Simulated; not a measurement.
Crystal: GeAs.

```
CELL_PARAMETERS angstrom
-1.86660 1.86660 3.02904
1.86660 -1.86660 3.02904
1.86660 1.86660 -3.02904
ATOMIC_POSITIONS crystal
As 0.41595 0.41595 0.00000
Ge 0.99805 0.99805 0.00000
```

Measurements of this composition are mostly on another form, of space group No. 12.

```yaml
Program: an electronic-structure code
Task: relaxation of cell and atoms
Functional: LDA
Potentials_or_basis: built-in PAW
Cutoff: "420 eV (not typed: the program's choice for these potentials)"
k_mesh: 10 × 10 × 10
Occupations: fermi-dirac, width 0.1 eV
Spin: spin-orbit coupling, no magnetisation
```

At the start: volume 21.11 Å³/atom.

Question: Where does the relaxation end?

Answer: It ends after 5 steps and the volume is 19.51 Å³/atom (-7.5 %); space group I4mm (No. 107, to 0.05 Å).

Step by step:
```csv
step,energy change (eV),largest force (eV/Å),volume (Å³)
1,0.0000,0.0859,42.21
2,-0.0483,0.0490,38.35
3,-0.0520,0.0154,39.12
4,-0.0521,0.0045,39.03
5,-0.0515,0.0044,39.03
```

Final structure:
```yaml
crystal:
  lattice:
    - [-1.82966, 1.82966, 2.91461]
    - [1.82966, -1.82966, 2.91461]
    - [1.82966, 1.82966, -2.91461]
  atoms:
    - { symbol: As, position: [0.41932, 0.41932, 0.00000] }
    - { symbol: Ge, position: [0.99468, 0.99468, 0.00000] }
```

Caveat: the plane-wave basis is chosen anew once the cell has moved, so the energies of steps on either side of that aren't comparable; the PAW data sets come from PBE, with cores solved anew for the run's functional, which leaves a small shift of forces and pressure.

Run time: the LDA cell relaxation with spin-orbit coupling behind this (2 atoms in its input) took 1.7 min of wall time on one thread of Intel Xeon at 2.6 GHz (Ice Lake), with a peak memory of 0.7 GiB. Command: `dft run input.yaml --threads 1 --pin off --max-ram 2560MiB --backend cpu --events-out ev --progress --plain --runs-dir out`. The host was shared with other jobs. The program was a development build.
